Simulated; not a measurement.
input.yaml

```yaml
crystal:
  lattice:
    - [0.0, 1.9449, 1.9449]
    - [1.9449, 0.0, 1.9449]
    - [1.9449, 1.9449, 0.0]
  atoms:
    - { symbol: Pd, position: [0.0, 0.0, 0.0], spin: 0.5 }
hamiltonian:
  xc: blyp
  pseudopotentials:
    kind: paw
    paw:
      Pd: "pseudopotentials/Pd.paw"
basis:
  ecutwfc: 420
  fft_grid_basis: typed
kpoints:
  mp_grid: { grid: [14, 14, 14], shift: [0, 0, 0] }
magnetization:
  spin_polarized: true
scf:
  occupations: { method: fermi_dirac, width: 0.05 }
relax:
  max_steps: 60
  f_tol: 0.01
  cell: {}
```

Terminal output

```
Engine: dft, x86_64-unknown-linux-gnu
Pseudopotentials: kind: paw
Pseudopotential: Pd, paw, valence charge 18, recommended cutoff 420 eV (normal) 
Functional definition: BLYP
  parameter beta = 0.0042
  parameter a = 0.04918
  parameter b = 0.132
  parameter c = 0.2533
  parameter d = 0.349
  exchange = b88_x(beta = beta)
  correlation = lyp_c(a = a, b = b, c = c, d = d)
Crystal: 1 atoms, lattice volume = 14.714 Å³
Basis set: ecut = 420 eV, 283 PW (Γ), exchange–correlation on 40×40×40 points (8 copies of the dense FFT grid, shifted against one another)
Bands: 14, of which v1, the nominal top of the filled ones, is band 9 counted from 1 (8 counted from 0)
Symmetry: 48 space group operations
Space group: Fm-3m (ITA 225), of the structure as read, at distance tolerance 2.5e-5 Å
Magnetic group: BNS 225.116 (UNI 1618), of the structure as read, at distance tolerance 2.5e-5 Å
k-points: 104 of 2744
Non-local potential: Pd, projectors of the file, l = 0: 2, l = 1: 2, l = 2: 2, l = 3: 1
PAW form: soft (Blöchl's): semilocal exchange-correlation on the pseudo side does not see the compensation charge
PAW frozen core: Pd, regenerated for the run's functional, and the local potential with it (the file was generated under x = pbe(κ = 0.804, μ = 0.2195149727645171), c = pbe(β = 0.06672455060314922))
PAW one-centre angular grid: Pd, 590 points (default); XC on 64 Gauss nodes
Initial density: superposition of atomic densities (chi_scale 0.1, normalization cell)
Starting moments: Σ|m| = 0.5 μB on 1 of 1 site
Initial wavefunctions: pseudopotential atomic-orbital guess
Functional: x = b88, c = lyp
SCF iter   1: F=—  HF=-6988.346217 eV  |F-HF|=—  |Δ(HF+E_count)|=         —  Δρ=8.05e-2 (↑8.05e-2 ↓6.60e-2)  dr2=3.04e0  dr2_m=1.89e-2  M=0.336 μB ∫|m|=0.349 μB  β_m=0.30  ethr=3.10e-3  ⟨swp⟩=5.5  Hψ=15552  notcnv=0
SCF iter   2: F=—  HF=-6987.783128 eV  |F-HF|=—  |Δ(HF+E_count)|=   5.63e-1  Δρ=4.67e-2 (↑4.67e-2 ↓3.96e-2)  dr2=1.03e0  dr2_m=7.95e-3  M=0.345 μB ∫|m|=0.358 μB  β_m=0.30  ethr=3.10e-3  ⟨swp⟩=2.7  Hψ=6079  notcnv=0  defer=102
SCF iter   3: F=—  HF=-6987.503708 eV  |F-HF|=—  |Δ(HF+E_count)|=   2.79e-1  Δρ=1.54e-2 (↑1.05e-2 ↓1.54e-2)  dr2=3.29e-2  dr2_m=2.98e-3  M=0.360 μB ∫|m|=0.367 μB  β_m=0.30  ethr=3.10e-3  ⟨swp⟩=2.0  Hψ=4727  notcnv=0  defer=102
...
SCF iter   3: F=—  HF=-6987.594909 eV  |F-HF|=—  |Δ(HF+E_count)|=   2.43e-4  Δρ=8.50e-6 (↑8.50e-6 ↓6.97e-6)  dr2=3.28e-8  dr2_m=2.24e-10  M=0.392 μB ∫|m|=0.407 μB  β_m=0.48  ethr=3.66e-9  ⟨swp⟩=2.0  Hψ=3693  notcnv=0
SCF iter   4: F=—  HF=-6987.594909 eV  |F-HF|=—  |Δ(HF+E_count)|=   3.80e-9  Δρ=2.57e-6 (↑2.57e-6 ↓1.72e-6)  dr2=6.72e-10  dr2_m=2.81e-10  M=0.392 μB ∫|m|=0.407 μB  β_m=0.72  ethr=1.82e-10  ⟨swp⟩=2.7  Hψ=4024  notcnv=0
SCF iter   5: F=—  HF=-6987.594908 eV  |F-HF|=—  |Δ(HF+E_count)|=   4.33e-7  Δρ=1.30e-6 (↑8.77e-7 ↓1.30e-6)  dr2=5.41e-11  dr2_m=1.58e-10  M=0.392 μB ∫|m|=0.407 μB  β_m=0.86  ethr=3.73e-12  ⟨swp⟩=2.6  Hψ=4670  notcnv=0
SCF iter   6: F=—  HF=-6987.594908 eV  |F-HF|=—  |Δ(HF+E_count)|=  2.03e-10  Δρ=5.43e-7 (↑5.43e-7 ↓4.93e-7)  dr2=6.67e-13  dr2_m=3.99e-11  M=0.392 μB ∫|m|=0.407 μB  β_m=0.93  ethr=1.00e-12  ⟨swp⟩=4.7  Hψ=9933  notcnv=0
SCF iter   7: F=-6987.594908 eV  HF=-6987.594908 eV  |F-HF|=9.09e-13  |Δ(HF+E_count)|=  3.91e-11  Δρ=7.25e-8 (↑5.96e-8 ↓7.25e-8)  dr2=6.11e-14  dr2_m=6.13e-13  M=0.392 μB ∫|m|=0.407 μB  ethr=1.00e-12  ⟨swp⟩=4.9  Hψ=9439  notcnv=0
SCF 5 converged in 7 iterations: F = -6987.594908 eV  dr2 = 6.11e-14
relax step   5: F+E_penalty+E_count = -6987.59490849 eV  Δ(F+E_penalty+E_count) = -5.712e-4 eV  max|allowed force component| = 0.000e0 eV/Å  Δτ_max = 0.0000 Å  P = +0.011 GPa  Ω = 16.384 Å³  stress off target by 1.07e-2 GPa  SCF on the basis re-selected at this cell (its energy is not comparable with the rows above)  (7 SCF iters)
basis re-selected at this cell: Δ(F+E_penalty+E_count) = -5.712e-4 eV, ΔP = +0.045 GPa vs the last step (what re-selecting the basis moved, of the pressure what is left beyond the Pulay correction that the steps carried, after the strain that the cell walked since its last selection, with what the two solves' SCF thresholds leave and, on support functions, any second-order correction that the steps lacked; it is no measure of the basis error at this ecutwfc). This SCF's stress stands 1.07e-2 GPa from its target on what of the cell is left free (relax.cell.stress_tol is 5.00e-2 GPa) and its largest allowed force component is 0.00e0 eV/Å (relax.f_tol is 1.00e-2 eV/Å): within both
SCF converged after 7 iterations
Magnetization: 0.3920 μB (9.1960 up, 8.8040 down)
Absolute magnetization: 0.4066 μB (∫|ρ↑−ρ↓|, with the PAW one-centre terms)
Spin contamination: 0.0011 ħ² per cell (⟨S²⟩ above its minimum at these occupations)
Per-site moments (μB) at R_I (Å): [(0.3978444871510183, 1.1759905112997142)]
Free energy (F): -6987.594908 eV
Harris-Foulkes:  -6987.594908 eV  (|F-HF|=9.09e-13)
Internal energy: -6987.577401 eV  (E = F + TS)
E sigma→0 (E₀):  -6987.586155 eV
Entropy (-TS):   -0.017507 eV (-17.507 meV/atom)
Fermi energy:    17.663459 eV
--- Per-component energies (eV) ---
  E_band       = -168.822392
  E_kinetic    = 513.057569
  E_local      = -1897.637412  (includes V_loc(G=0)·N_el)
  E_nonlocal   = 216.101435
  E_hartree    = 767.015670
  E_xc         = -165.362401
  E_vxc        = -207.044763  (∫ρ·V_xc dr)
  E_paw        = -3768.077611  (= ΣΔE_a)
  E_vpaw       = -327.330718  (= ΣTr[D̂ρ^β])
  E_aug_tail   = 0.000150  (compensation charges beyond the density's cutoff)
  E_ewald      = -2652.761630
  E_core_change = 0.086828  (= ΣΔE_core)
  E_smearing   = -0.017507  (= −TS)
  E_closure    = 0.000000  (closes the sum)
  Σ components = -6987.594908   (vs F -6987.594908, Δ=0.00e0)
--- Forces (eV/Å), atoms counted from 1 ---
  atom   1  Pd    -0.00000000    -0.00000000     0.00000000
  max |Σ_I F_I| component: 1.54e-32 eV/Å
--- Stress (GPa, compression-positive) ---
        0.010667      -0.000000      -0.000000
       -0.000000       0.010667      -0.000000
       -0.000000      -0.000000       0.010667
  P = ⅓ Tr σ = 0.0107 GPa (0.107 kbar)
--- Relaxed structure (4 steps of the walk, 4 accepted, 1 SCFs on fresh bases) ---
  F+E_penalty+E_count = -6987.59490849 eV   max|allowed force component| = 0.000e0 eV/Å   (the final SCF, on the basis selected at the relaxed cell)
  cell:  # Å, volume = 16.3842 Å³
    - [1.4649200338933938e-34, 2.0158808852146985, 2.0158808852146985]
    - [2.0158808852146985, 8.916895313208165e-35, 2.0158808852146985]
    - [2.0158808852146985, 2.0158808852146985, -3.6304525734381076e-34]
  atoms:
    - { symbol: Pd, position: [0.0, 0.0, 0.0] }
```

The BLYP relaxation behind this took 18 s of wall time on one thread (processor not recorded). The program was a development build.
